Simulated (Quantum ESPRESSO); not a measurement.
Cu2Te under changes of volume

One of the cells (22.790 Å³/atom); the others are scaled copies at fixed shape and fractional positions:

```
Te Cu
1.0
     4.30401    0.00000    0.00000
    -2.15201    3.72739    0.00000
     0.00000    0.00000    8.52348
Te Cu
2 4
Direct
  0.00000 0.00000 0.73381
  0.00000 0.00000 0.26619
  0.66667 0.33333 0.84805
  0.33333 0.66667 0.84805
  0.33333 0.66667 0.15195
  0.66667 0.33333 0.15195
```

The cell is a database's computed one.

- Program: Quantum ESPRESSO 7.5
- Functional: LDA
- Potentials or basis: GBRV 1.5 LDA
- Cutoff: 762 eV
- Density cutoff: 6095 eV
- k mesh: 7 × 7 × 3
- Occupations: fermi-dirac, width 0.05 eV
- Spin: no spin polarisation

```csv
volume (Å³/atom),energy over the lowest point (meV/atom),pressure (GPa),largest force (eV/Å)
21.423,0.00,-1.2,0.232
21.878,?,?,?
22.334,14.21,-4.0,0.178
22.790,26.82,-5.2,0.322
23.246,42.46,-6.2,0.454
23.702,60.81,-7.1,0.575
24.157,81.55,-7.9,0.686
```

Task: What does the run at 21.878 Å³/atom give?

Result: Energy over the lowest point 5.12 meV/atom; pressure -2.7 GPa; largest force 0.194 eV/Å.

Worked out: A Birch-Murnaghan fit of order 3 (a polynomial in V^(-2/3)) to the other rows has its minimum at 21.13 Å³/atom, just outside them, with B0 = V·E''(V) = 79 GPa and B' = 4.8 at fixed shape and positions, which overstates the stiffness. It gives 5.13 meV/atom at 21.878 Å³/atom, against the run's 5.12, and -dE/dV = -2.5 GPa, against -2.7.

Energies are extrapolated to zero smearing.

Run times: 7 timed runs behind this (LDA single point; inputs of 6 atoms) needed 1.8 to 2.2 min of wall time each (median 1.9 min), on 2 MPI ranks of Arm Neoverse V2. Launch command: `OMP_NUM_THREADS=1 mpirun -n 2 pw.x -nk 2 -in pw.in > pw.out`. The hosts were shared, so the times are rough.
